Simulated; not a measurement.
# LiNbO₃ at a changed volume: Electric field gradients

The cell is an entry of the Crystallography Open Database (COD), relaxed with PBE at fixed cell and then changed (volume scaled by 1.04, ions relaxed).

```cif
data_LiNbO3
_symmetry_space_group_name_H-M 'R3c:H'
_symmetry_Int_Tables_number 161
_cell_length_a 5.2180
_cell_length_b 5.2180
_cell_length_c 14.0478
_cell_angle_alpha 90.000
_cell_angle_beta 90.000
_cell_angle_gamma 120.000
loop_
_atom_site_label
_atom_site_type_symbol
_atom_site_symmetry_multiplicity
_atom_site_Wyckoff_symbol
_atom_site_fract_x
_atom_site_fract_y
_atom_site_fract_z
Li Li 6 a 0.0000 0.0000 0.7233
Nb Nb 6 a 0.0000 0.0000 0.0039
O O 18 b 0.6745 0.7160 0.6078
```

One atom of each set is listed; the run and its k-mesh use a cell of 10 atoms with edges of 5.57, 5.57, 5.57 Å.

The numbers come from a DFT calculation (PBE, plane waves and PAW, scalar-relativistic, 420 eV cutoff, Γ-centred 7×7×7 k-points, Fermi–Dirac smearing 0.02 eV).

Conventions: |V_zz| ≥ |V_yy| ≥ |V_xx|, η = (V_xx − V_yy)/V_zz, C_Q = eQV_zz/h.

7Li: I = 3/2, Q = -40.10 mb; Nb-93: I = 9/2, Q = -320.0 mb; ¹⁷O: I = 5/2, Q = -25.58 mb. Q values from Pyykkö, Mol. Phys. 116, 1328 (2018).

(1) Give the quadrupolar parameters of the distinct sites.

Results:

(1) 

```
site  atoms                                                    first shell  V_zz (10²¹ V/m²)     η  C_Q (MHz)
  Li      2                                             6 O at 2.10–2.28 Å             0.059  0.00     -0.057
  Nb      2                                             6 O at 1.88–2.17 Å              3.14  0.00      -24.3
   O      6  2 Nb at 1.88–2.17 Å, 2 Li at 2.10–2.28 Å; also 1 Li at 3.32 Å              2.00  0.94      -1.24
```

An axis of threefold or higher order runs through Li and Nb, so V_zz lies along it and η is zero.

Without spin–orbit coupling (the program notes it for Nb) the gradients can shift by some per cent, and by up to a factor of two, as the program warns. With these PAW files V_zz is typically within 2 to 3 % of all-electron values, but misses above 10 % occur on Li. Where η is near 1 the sign of V_zz means little.

The relaxation (5 steps) took 29 s of wall time (1.8 min of CPU time) and 0.64 GiB at its peak, on 4 threads of Intel Xeon Platinum 8259CL CPU @ 2.50GHz (Skylake/Cascade Lake) (x86_64; 16 cores open to the job, memory cap 8.0 GiB, no GPU), a shared host with a load of 0.6 a core.
